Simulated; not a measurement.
**PdCl2 (database structure): how the settings move a single-point run**

Question: which choices in the input matter for PdCl2 (database structure)?

Method: reference: DFT r2SCAN, plane waves, PAW, scalar-relativistic, no spin polarisation.

## (1) The starting structure

The structure is orthorhombic, space group Pnnm (No. 58). Conventional cell: a = 3.872 Å, b = 11.178 Å, c = 3.394 Å, α = 90.00°, β = 90.00°, γ = 90.00°. Pd (site symmetry 2/m) is surrounded by 4 Cl at 2.35 Å. Cl (site symmetry m) is surrounded by 2 Pd at 2.35 Å.

Coordinates:

```
Pd Cl
1.0
     3.87164    0.00000    0.00000
     0.00000    3.39403    0.00000
     0.00000    0.00000   11.17796
Pd Cl
2 4
Direct
  0.00000 0.50000 0.00000
  0.50000 0.00000 0.50000
  0.17300 0.00000 0.13200
  0.32700 0.50000 0.63200
  0.67300 0.50000 0.36800
  0.82700 0.00000 0.86800
```

## (2) Baseline

File input.yaml:

```yaml
crystal:
  lattice:
    - [3.8716378, 0.0, 0.0]
    - [0.0, 3.39403418, 0.0]
    - [0.0, 0.0, 11.17795689]
  atoms:
    - { symbol: Pd, position: [0.0, 0.5, 0.0] }
    - { symbol: Pd, position: [0.5, 0.0, 0.5] }
    - { symbol: Cl, position: [0.173, 0.0, 0.132] }
    - { symbol: Cl, position: [0.327, 0.5, 0.632] }
    - { symbol: Cl, position: [0.673, 0.5, 0.368] }
    - { symbol: Cl, position: [0.827, 0.0, 0.868] }
  symmetry: { tolerance: 0.0003 }
kpoints:
  mp_grid: { grid: [5, 5, 2], shift: [0, 0, 0] }
magnetization:
  spin_polarized: false
scf:
  occupations: { method: fermi_dirac, width: 0.0246 }
hamiltonian:
  pseudopotentials: { kind: paw }
  xc: r2scan
basis:
  ecutwfc: 500
output:
  forces: true
  stress: true
  eigenvalues: true
```

Started as:

```
$ dft run input.yaml --threads 1 --pin off --max-ram 2560MiB --backend cpu --events-out ev --progress --plain --runs-dir out
```

## (3) Variant: xc pbesol

input.yaml: that of step 2 with these lines changed.

```diff
@@ -21,3 +21,3 @@
   pseudopotentials: { kind: paw }
-  xc: r2scan
+  xc: pbesol
 basis:
```

## (4) Changed: dispersion d4

input.yaml: that of step 2 with these lines changed.

```diff
@@ -22,2 +22,3 @@
   xc: r2scan
+  dispersion: d4
 basis:
```

## (5) Changed: accuracy low

input.yaml: that of step 2 with these lines changed.

```diff
@@ -28 +28,2 @@
   eigenvalues: true
+accuracy: low
```

## (6) Changed: mixing.algorithm msr1, mixing.beta 0.5, ecutwfc 14.7 Ry

input.yaml: that of step 2 with these lines changed.

```diff
@@ -19,2 +19,3 @@
   occupations: { method: fermi_dirac, width: 0.0246 }
+  mixing: { algorithm: msr1, beta: 0.5 }
 hamiltonian:
@@ -23,3 +24,3 @@
 basis:
-  ecutwfc: 500
+  ecutwfc: "14.7 Ry"
 output:
```

**Question.** What will these runs give? Wanted: for each run, ending; energy change; pressure; gap; force.

The runs gave:

```tsv
run	ending	energy change	pressure (GPa)	gap (eV)	force (eV/Å)	cycles	time
reference	converged	0	-1.9	1.08	0.44	8	7.6 s
1: xc pbesol	converged	not comparable	-3.5	0.75	0.76	8	3.5 s
2: dispersion d4	converged	-98.4 meV/atom (offset of the dispersion model)	-2.5	1.08	0.44	8	12 s
3: accuracy low	converged	0.0 meV/atom	-1.9	1.08	0.44	8	6.2 s
4: mixing.algorithm msr1, mixing.beta 0.5, ecutwfc 14.7 Ry	converged	+4.22 eV/atom	-3.9	0.92	0.81	8	2.1 s
```

Residual by cycle in the longest SCF loop of each run; runs are numbered as in the table. The quantity is the density residual dr2, in eV.

```tsv
cycle	reference	run 1	run 2	run 3	run 4
1	0.0321	0.0344	0.0321	0.0321	6.69
2	0.00845	0.00854	0.00845	0.00845	0.805
3	0.00131	0.00246	0.00131	0.00131	0.118
4	3.3e-4	1.5e-4	3.3e-4	3.3e-4	0.00477
5	8.7e-5	3.0e-5	8.7e-5	8.7e-5	1.7e-4
6	6.5e-6	1.3e-6	6.5e-6	6.5e-6	1.3e-5
7	3.8e-7	1.3e-7	3.8e-7	3.8e-7	5.7e-7
8	1.7e-8	3.3e-9	1.7e-8	1.7e-8	2.2e-8
```

What this shows: Of the converged runs whose energies compare with the reference's, «mixing.algorithm msr1, mixing.beta 0.5, ecutwfc 14.7 Ry» moves the energy most (+4.22 eV/atom). Run 4 ran under the cutoff that the potentials recommend, as the log warns, so basis error is mixed into its values. Of the variants the dearest is «dispersion d4» (12 s), the cheapest «mixing.algorithm msr1, mixing.beta 0.5, ecutwfc 14.7 Ry» (2.1 s), on a shared host.

The gaps are Kohn-Sham values of a semilocal functional, not quasiparticle or optical gaps. Such gaps usually fall short of the measured ones.

Timing: 5 timed runs behind this (inputs of 6 atoms) took 2.1 to 12 s of wall time each (median 6.2 s), on one thread of Intel Xeon 6975P-C (Granite Rapids). The machines were shared, so the times are rough. The program was a development build.
